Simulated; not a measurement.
# TiO2 (P3_121): notebook, part 2 of 2

The steps go on from the part before.

**5. Band structure, PBE**

Input file input.yaml:

```yaml
crystal:
  lattice:
    - [5.5822227355, 0.0, 0.0]
    - [-2.7911113678, 4.8343466985, 0.0]
    - [0.0, 0.0, 6.08246788]
  atoms:
    - { symbol: Ti, position: [0.46693675, 0.0, 0.3333333333] }
    - { symbol: Ti, position: [0.0, 0.46693675, 0.6666666667] }
    - { symbol: Ti, position: [0.53306325, 0.53306325, 0.0] }
    - { symbol: O, position: [0.58106572, 0.85143318, 0.1206639333] }
    - { symbol: O, position: [0.72963254, 0.14856682, 0.5460027333] }
    - { symbol: O, position: [0.27036746, 0.41893428, 0.7873306] }
    - { symbol: O, position: [0.85143318, 0.58106572, 0.8793360667] }
    - { symbol: O, position: [0.14856682, 0.72963254, 0.4539972667] }
    - { symbol: O, position: [0.41893428, 0.27036746, 0.2126694] }
hamiltonian:
  xc: pbe
  pseudopotentials: { kind: nc, source: spms }
kpoints:
  mp_grid: { grid: [6, 6, 5] }
  band_path:
    path:
      - [[0.0, 0.0, 0.0], [0.5, 0.0, 0.0], [0.3333333333, 0.3333333333, 0.0], [0.0, 0.0, 0.0], [0.0, 0.0, 0.5], [0.5, 0.0, 0.5], [0.3333333333, 0.3333333333, 0.5], [0.0, 0.0, 0.5]]
      - [[0.5, 0.0, 0.5], [0.5, 0.0, 0.0]]
      - [[0.3333333333, 0.3333333333, 0.0], [0.3333333333, 0.3333333333, 0.5]]
    npoints: 10
scf:
  occupations: { method: fermi_dirac, width: 0.05 }
  n_extra_bands: 22
output:
  forces: true
  stress: true
  eigenvalues: true
  fatbands: false
  write_density: true
  write_potential: true
  elf: true
  volumetric_format: npy
```

Potentials or basis: SPMS NC.

Command:

```bash
$ dft run input.yaml --threads 4 --pin off --max-ram 11264MiB --backend cpu --events-out ev --progress --plain --runs-dir out
```

The log of the run:

```text
Warning: RAYON_NUM_THREADS=4 ignored (pool sized by the plan → 4); use --threads N
scf.n_extra_bands = 22 over 36 filled bands (N_el = 72.0): the run solves 58 bands
Engine: dft, aarch64-unknown-linux-gnu
Pseudopotentials: kind: nc
Pseudopotential: Ti, nc, valence charge 12, recommended cutoff 707.4960423956879 eV (normal), Ti.nc.paw
Pseudopotential: O, nc, valence charge 6, recommended cutoff 1034.032677347544 eV (normal), O.nc.paw
Functional definition: PBE
  parameter kappa = 0.804
  parameter beta = 0.06672455060314922
  exchange = pbe_x(kappa = kappa, mu = beta*pi^2/3)
  correlation = pbe_c(beta = beta)
Crystal: 9 atoms, lattice volume = 164.144 Å³
Basis set: ecut = 1034.032677347544 eV, 12397 PW (Γ), exchange–correlation on 120×120×128 points (8 copies of the dense FFT grid, shifted against one another)
Bands: 58, of which v1, the nominal top of the filled ones, is band 36 counted from 1 (35 counted from 0)
Symmetry: 6 space group operations
Space group: P3121 (ITA 152), of the structure as read, at distance tolerance 5.5e-5 Å
k-points: 27 of 180 (time reversal used)
Non-local potential: Ti, projectors of the file, l = 0: 2, l = 1: 2, l = 2: 2
Non-local potential: O, projectors of the file, l = 0: 2, l = 1: 2, l = 2: 1
Initial density: superposition of atomic densities (chi_scale 0.1, normalization cell, long waves kept (reshape's long-wave potential 0.02 eV rms))
Initial wavefunctions: pseudopotential atomic-orbital guess
Functional: x = pbe(κ = 0.804, μ = 0.2195149727645171), c = pbe(β = 0.06672455060314922)
SCF iter   1: F=—  HF=-7505.238765 eV  |F-HF|=—  |Δ(HF+E_count)|=         —  Δρ=6.14e-2  dr2=7.03e0  ethr=3.10e-3  ⟨swp⟩=6.0  Hψ=6054  notcnv=0  defer=124
preconditioner: auto → Resta (q_TF=auto, 2.378 Å⁻¹)  ε∞=3.6  [insulator: Δε(μ)=3.360 eV  Ē_g=12.571 eV  σ=0.050 eV  W_gap=1.00  n_scr=28 (ndim 8)  ℏωp=20.1 eV  f_vac=0.120  D(μ)=0.00/eV (n_scr^D=0)  ε∞_Penn≈3.6]
SCF iter   2: F=—  HF=-7503.331160 eV  |F-HF|=—  |Δ(HF+E_count)|=    1.91e0  Δρ=3.29e-2  dr2=2.00e0  ethr=3.10e-3  ⟨swp⟩=2.0  Hψ=2596  notcnv=0  defer=404
SCF iter   3: F=—  HF=-7503.146760 eV  |F-HF|=—  |Δ(HF+E_count)|=   1.84e-1  Δρ=2.98e-2  dr2=1.62e0  ethr=2.78e-3  ⟨swp⟩=3.0  Hψ=2234  notcnv=0  defer=404
SCF iter   4: F=—  HF=-7502.856655 eV  |F-HF|=—  |Δ(HF+E_count)|=   2.90e-1  Δρ=6.80e-3  dr2=5.96e-2  ethr=2.24e-3  ⟨swp⟩=2.7  Hψ=2376  notcnv=0  defer=405
SCF iter   5: F=—  HF=-7502.895705 eV  |F-HF|=—  |Δ(HF+E_count)|=   3.91e-2  Δρ=1.77e-3  dr2=6.00e-3  ethr=8.28e-5  ⟨swp⟩=2.1  Hψ=1945  notcnv=0  defer=405
SCF iter   6: F=—  HF=-7502.902391 eV  |F-HF|=—  |Δ(HF+E_count)|=   6.69e-3  Δρ=7.11e-4  dr2=7.16e-4  ethr=8.33e-6  ⟨swp⟩=2.1  Hψ=1811  notcnv=0  defer=405
SCF iter   7: F=—  HF=-7502.902494 eV  |F-HF|=—  |Δ(HF+E_count)|=   1.04e-4  Δρ=1.17e-4  dr2=2.44e-5  ethr=9.94e-7  ⟨swp⟩=2.1  Hψ=1694  notcnv=0  defer=405
SCF iter   8: F=—  HF=-7502.902850 eV  |F-HF|=—  |Δ(HF+E_count)|=   3.56e-4  Δρ=2.21e-5  dr2=1.01e-6  ethr=3.38e-8  ⟨swp⟩=2.5  Hψ=2291  notcnv=0  defer=405
SCF iter   9: F=-7502.902851 eV  HF=-7502.902851 eV  |F-HF|=5.30e-8  |Δ(HF+E_count)|=   1.21e-6  Δρ=3.64e-6  dr2=2.98e-8  ethr=1.39e-10  ⟨swp⟩=17.6  Hψ=13194  notcnv=0
SCF 1 converged in 9 iterations: F = -7502.902851 eV  dr2 = 2.98e-8
NSCF: frozen V_eff on 93 k-points
SCF converged after 9 iterations
Free energy (F): -7502.902851 eV
Harris-Foulkes:  -7502.902851 eV  (|F-HF|=5.30e-8)
Internal energy: -7502.902851 eV  (E = F + TS)
E sigma→0 (E₀):  -7502.902851 eV
Fermi energy:    3.362048 eV
--- Per-component energies (eV) ---
  E_band       = -1039.058612
  E_kinetic    = 3561.601794
  E_local      = -8223.219895  (includes V_loc(G=0)·N_el)
  E_nonlocal   = -847.256330
  E_hartree    = 3005.198448
  E_xc         = -1376.237246
  E_vxc        = -1540.580514  (∫ρ·V_xc dr)
  E_ewald      = -3622.989623
  E_smearing   = -0.000000  (= −TS)
  E_closure    = -0.000000  (closes the sum)
  Σ components = -7502.902851   (vs F -7502.902851, Δ=0.00e0)
--- Forces (eV/Å), atoms counted from 1 ---
  atom   1  Ti     0.00270473     0.00000000     0.00000000
  atom   2  Ti    -0.00135236     0.00234236     0.00000000
  atom   3  Ti    -0.00135236    -0.00234236    -0.00000000
  atom   4  O      0.02063820     0.03242324    -0.01603586
  atom   5  O      0.02063820    -0.03242324     0.01603586
  atom   6  O      0.01776025    -0.03408483    -0.01603586
  atom   7  O      0.01776025     0.03408483     0.01603586
  atom   8  O     -0.03839845     0.00166158    -0.01603586
  atom   9  O     -0.03839845    -0.00166158     0.01603586
  max |Σ_I F_I| component: 3.47e-17 eV/Å
--- Stress (GPa, compression-positive) ---
        1.380615       0.000000       0.000000
       -0.000000       1.380615      -0.000000
        0.000000      -0.000000       1.396622
  P = ⅓ Tr σ = 1.3860 GPa (13.860 kbar)
--- Band table (eV; the first three rows and the last of 27) ---
  k-point 0: bands = ["-53.7317", "-53.7192", "-53.7192", "-30.1980", "-30.1699", "-30.1699", "-30.1450", "-30.1450", "-30.0472", "-30.0384", "-30.0299", "-30.0299", "-14.4728", "-13.9391", "-13.9391", "-13.8058", "-13.8058", "-13.7714", "-1.3481", "-1.3481", "-1.2776", "-1.1591", "-1.1591", "-0.9901", "-0.9005", "-0.7691", "-0.7691", "0.2441", "0.2441", "0.4164", "0.6260", "0.6853", "0.6853", "1.1954", "1.2052", "1.2052", "5.1653", "5.7329", "5.7329", "6.1515", "6.1515", "6.3102", "6.8327", "6.8327", "7.1553", "7.6228", "7.6792", "7.9527", "7.9527", "9.2738", "9.2738", "9.3372", "11.8464", "11.8464", "13.1583", "13.1583", "13.8727", "13.9528"]
  k-point 1: bands = ["-53.7309", "-53.7225", "-53.7167", "-30.1951", "-30.1730", "-30.1723", "-30.1627", "-30.1183", "-30.0490", "-30.0432", "-30.0389", "-30.0207", "-14.4398", "-14.0712", "-13.8407", "-13.8073", "-13.8007", "-13.7744", "-1.3485", "-1.3172", "-1.2946", "-1.2736", "-1.0367", "-1.0284", "-0.8957", "-0.8323", "-0.5680", "0.1380", "0.2047", "0.2976", "0.3749", "0.5934", "0.9683", "1.2246", "1.2934", "1.3566", "5.2538", "5.4006", "5.7551", "6.0672", "6.1414", "6.2970", "6.6539", "7.0748", "7.3680", "7.6303", "7.8812", "8.0097", "8.1854", "9.1195", "9.1763", "9.2375", "10.5856", "12.4317", "13.5049", "13.5243", "13.9454", "14.0456"]
  k-point 2: bands = ["-53.7289", "-53.7259", "-53.7153", "-30.1877", "-30.1808", "-30.1788", "-30.1669", "-30.0894", "-30.0639", "-30.0462", "-30.0446", "-30.0150", "-14.3478", "-14.2162", "-13.8079", "-13.7922", "-13.7882", "-13.7823", "-1.3389", "-1.3323", "-1.3265", "-1.2372", "-1.1292", "-1.0370", "-0.8723", "-0.6270", "-0.4045", "-0.1229", "0.0468", "0.0726", "0.4587", "0.5312", "0.9234", "1.4361", "1.4622", "1.4758", "5.1472", "5.4409", "5.5885", "5.9560", "5.9756", "6.1192", "6.9338", "7.2468", "7.2902", "8.1385", "8.2292", "8.3973", "8.5708", "8.7639", "8.9253", "8.9687", "9.3163", "12.5442", "13.8253", "14.1232", "14.1442", "14.3345"]
  k-point 26: bands = ["-53.7274", "-53.7221", "-53.7206", "-30.1986", "-30.1816", "-30.1763", "-30.1300", "-30.1188", "-30.0778", "-30.0360", "-30.0285", "-30.0267", "-14.2557", "-14.0671", "-14.0137", "-13.7996", "-13.7988", "-13.7931", "-1.3459", "-1.3073", "-1.2163", "-1.1697", "-1.1594", "-1.1326", "-0.6388", "-0.4968", "-0.4449", "-0.2753", "-0.0940", "-0.0910", "0.5742", "0.6668", "0.8689", "0.9998", "1.0801", "1.1887", "5.7930", "5.9057", "6.1805", "6.2916", "6.2937", "6.5427", "6.8571", "7.0927", "7.3278", "7.5887", "7.8523", "8.3905", "8.7024", "8.7220", "8.7820", "10.4702", "10.8020", "10.9254", "11.2945", "11.5508", "12.0573", "15.4907"]
```

It took 1.9 min on 4 threads of Arm Neoverse N1, shared host; peak memory 2.3 GiB.

What came out:

```
Free energy             : -7502.9029 eV
Pressure                : 1.4 GPa
Largest force           : 0.042 eV/Å
Band gap on the k mesh  : 3.66 eV, indirect (least direct gap 3.67 eV)
Band gap along the path : 3.60 eV, direct
```

Forces on the atoms (eV/Å):
```
Ti   0.003  0.000  0.000
Ti  -0.001  0.002  0.000
Ti  -0.001 -0.002  0.000
O    0.021  0.032 -0.016
O    0.021 -0.032  0.016
O    0.018 -0.034 -0.016
O    0.018  0.034  0.016
O   -0.038  0.002 -0.016
O   -0.038 -0.002  0.016
```

Levels at the corners of the path, in eV from the valence-band top:
```tsv
point	band 34	band 35	band 36	band 37	band 38	band 39
Γ	-0.32	-0.31	-0.31	3.65	4.22	4.22
M	-0.79	-0.19	-0.03	3.88	3.88	4.20
K	-0.35	-0.35	-0.07	3.72	4.23	4.23
Γ	-0.32	-0.31	-0.31	3.65	4.22	4.22
A	-0.05	-0.05	0.00	3.60	4.00	4.00
L	-0.43	-0.29	-0.25	4.15	4.36	4.40
H	-0.51	-0.51	-0.31	4.40	4.52	4.52
A	-0.05	-0.05	0.00	3.60	4.00	4.00
L	-0.43	-0.29	-0.25	4.15	4.36	4.40
M	-0.79	-0.19	-0.03	3.88	3.88	4.20
K	-0.35	-0.35	-0.07	3.72	4.23	4.23
H	-0.51	-0.51	-0.31	4.40	4.52	4.52
```

Caveat: the k mesh misses the band edges, so the gap on the mesh is wider than the one along the path.

**6. Band structure, PBE**

input.yaml, as its differences from that of step 5:

```diff
@@ -17,3 +17,3 @@
   xc: pbe
-  pseudopotentials: { kind: nc, source: spms }
+  pseudopotentials: { kind: nc, accuracy: standard }
 kpoints:
@@ -33,6 +33,2 @@
   eigenvalues: true
-  fatbands: false
-  write_density: true
-  write_potential: true
-  elf: true
-  volumetric_format: npy
+  fatbands: true
```

Potentials or basis: PseudoDojo standard (PBE files).

Command:

```bash
$ dft run input.yaml --threads 4 --pin off --max-ram 11264MiB --backend cpu --events-out ev --progress --plain --runs-dir out
```

The log of the run:

```text
Warning: RAYON_NUM_THREADS=4 ignored (pool sized by the plan → 4); use --threads N
scf.n_extra_bands = 22 over 36 filled bands (N_el = 72.0): the run solves 58 bands
Engine: dft, aarch64-unknown-linux-gnu
Pseudopotentials: kind: nc
[... 60 lines left out ...]
        1.142076       0.000000       0.000000
        0.000000       1.142076      -0.000000
        0.000000      -0.000000       1.159805
  P = ⅓ Tr σ = 1.1480 GPa (11.480 kbar)
--- Band table (eV; the first three rows and the last of 27) ---
  k-point 0: bands = ["-53.7978", "-53.7855", "-53.7855", "-30.2726", "-30.2436", "-30.2436", "-30.2192", "-30.2192", "-30.1207", "-30.1130", "-30.1046", "-30.1046", "-14.5350", "-13.9989", "-13.9989", "-13.8647", "-13.8647", "-13.8303", "-1.4093", "-1.4093", "-1.3389", "-1.2197", "-1.2197", "-1.0509", "-0.9609", "-0.8292", "-0.8292", "0.1839", "0.1839", "0.3568", "0.5653", "0.6234", "0.6234", "1.1333", "1.1430", "1.1430", "5.0901", "5.6587", "5.6587", "6.0761", "6.0761", "6.2340", "6.7563", "6.7563", "7.0942", "7.5495", "7.6035", "7.8747", "7.8747", "9.1962", "9.1962", "9.2589", "11.7843", "11.7843", "13.0951", "13.0951", "13.8107", "13.8906"]
  k-point 1: bands = ["-53.7971", "-53.7887", "-53.7830", "-30.2697", "-30.2470", "-30.2461", "-30.2363", "-30.1926", "-30.1229", "-30.1176", "-30.1133", "-30.0957", "-14.5019", "-14.1317", "-13.9000", "-13.8662", "-13.8596", "-13.8333", "-1.4096", "-1.3785", "-1.3559", "-1.3343", "-1.0970", "-1.0892", "-0.9561", "-0.8927", "-0.6280", "0.0770", "0.1432", "0.2381", "0.3153", "0.5329", "0.9066", "1.1622", "1.2313", "1.2940", "5.1787", "5.3265", "5.6805", "5.9922", "6.0654", "6.2215", "6.5776", "6.9976", "7.3024", "7.5591", "7.8074", "7.9316", "8.1075", "9.0428", "9.0992", "9.1594", "10.5242", "12.3685", "13.4416", "13.4606", "13.8834", "13.9832"]
  k-point 2: bands = ["-53.7951", "-53.7921", "-53.7816", "-30.2621", "-30.2550", "-30.2530", "-30.2401", "-30.1639", "-30.1385", "-30.1200", "-30.1186", "-30.0901", "-14.4095", "-14.2774", "-13.8667", "-13.8511", "-13.8471", "-13.8412", "-1.3998", "-1.3932", "-1.3875", "-1.2985", "-1.1903", "-1.0972", "-0.9329", "-0.6876", "-0.4646", "-0.1837", "-0.0128", "0.0111", "0.3994", "0.4714", "0.8621", "1.3737", "1.3996", "1.4132", "5.0732", "5.3660", "5.5136", "5.8808", "5.8998", "6.0435", "6.8574", "7.1689", "7.2136", "8.0755", "8.1501", "8.3250", "8.4928", "8.6892", "8.8502", "8.8912", "9.2548", "12.4796", "13.7616", "14.0591", "14.0818", "14.2719"]
  k-point 26: bands = ["-53.7936", "-53.7883", "-53.7869", "-30.2731", "-30.2555", "-30.2501", "-30.2039", "-30.1933", "-30.1513", "-30.1104", "-30.1033", "-30.1015", "-14.3171", "-14.1275", "-14.0738", "-13.8586", "-13.8577", "-13.8521", "-1.4069", "-1.3683", "-1.2773", "-1.2301", "-1.2202", "-1.1932", "-0.6995", "-0.5570", "-0.5054", "-0.3353", "-0.1545", "-0.1516", "0.5122", "0.6050", "0.8072", "0.9376", "1.0185", "1.1272", "5.7185", "5.8301", "6.1055", "6.2167", "6.2180", "6.4667", "6.7809", "7.0165", "7.2524", "7.5105", "7.7742", "8.3136", "8.6270", "8.6461", "8.7063", "10.4078", "10.7404", "10.8638", "11.2317", "11.4885", "11.9960", "15.4280"]
```

Run time: 3.8 min. Hardware: 4 threads of Arm Neoverse N1, shared host; peak memory 2.4 GiB.

What came out:

```yaml
Free_energy: -7559.6756 eV
Pressure: 1.1 GPa
Largest_force: 0.022 eV/Å
Band_gap_on_the_k_mesh: 3.65 eV, indirect (least direct gap 3.66 eV)
Band_gap_along_the_path: 3.58 eV, direct
```

Forces on the atoms (eV/Å):
```
Ti   0.003  0.000  0.000
Ti  -0.001  0.002  0.000
Ti  -0.001 -0.002  0.000
O    0.013  0.017 -0.007
O    0.013 -0.017  0.007
O    0.008 -0.020 -0.007
O    0.008  0.020  0.007
O   -0.021  0.003 -0.007
O   -0.021 -0.003  0.007
```

Levels at the corners of the path, in eV from the valence-band top:
```
point  band 34  band 35  band 36  band 37  band 38  band 39
    Γ    -0.32    -0.31    -0.31     3.64     4.21     4.21
    M    -0.79    -0.19    -0.03     3.87     3.87     4.18
    K    -0.35    -0.35    -0.07     3.71     4.22     4.22
    Γ    -0.32    -0.31    -0.31     3.64     4.21     4.21
    A    -0.05    -0.05     0.00     3.58     3.99     3.99
    L    -0.43    -0.29    -0.25     4.13     4.35     4.39
    H    -0.51    -0.51    -0.31     4.38     4.51     4.51
    A    -0.05    -0.05     0.00     3.58     3.99     3.99
    L    -0.43    -0.29    -0.25     4.13     4.35     4.39
    M    -0.79    -0.19    -0.03     3.87     3.87     4.18
    K    -0.35    -0.35    -0.07     3.71     4.22     4.22
    H    -0.51    -0.51    -0.31     4.38     4.51     4.51
```

Caveat: the k mesh misses the band edges, so the gap on the mesh is wider than the one along the path.

**7. Overview**

| potentials or basis | cutoff (eV) | gap on the mesh (eV) | pressure (GPa) | largest force (eV/Å) |
| --- | --- | --- | --- | --- |
| built-in PAW | 420 | 3.64 | 1.5 | 0.05 |
| built-in PAW earlier set | 910 | 3.63 | 1.4 | 0.05 |
| JTH PAW | 1380 | 3.63 | 1.8 | 0.07 |
| SPMS NC | 1034 | 3.66 | 1.4 | 0.04 |
| PseudoDojo standard (PBE files) | 1143 | 3.65 | 1.1 | 0.02 |

Alike in all rows: task band structure; level PBE; no spin polarisation; cell as given; k mesh 6 × 6 × 5; smearing fermi-dirac 0.05 eV.

Caveats: the k mesh misses the band edges, so the gap on the mesh is wider than the one along the path.

Total energies depend on the potentials used, so only differences within one code and one set of settings carry meaning.
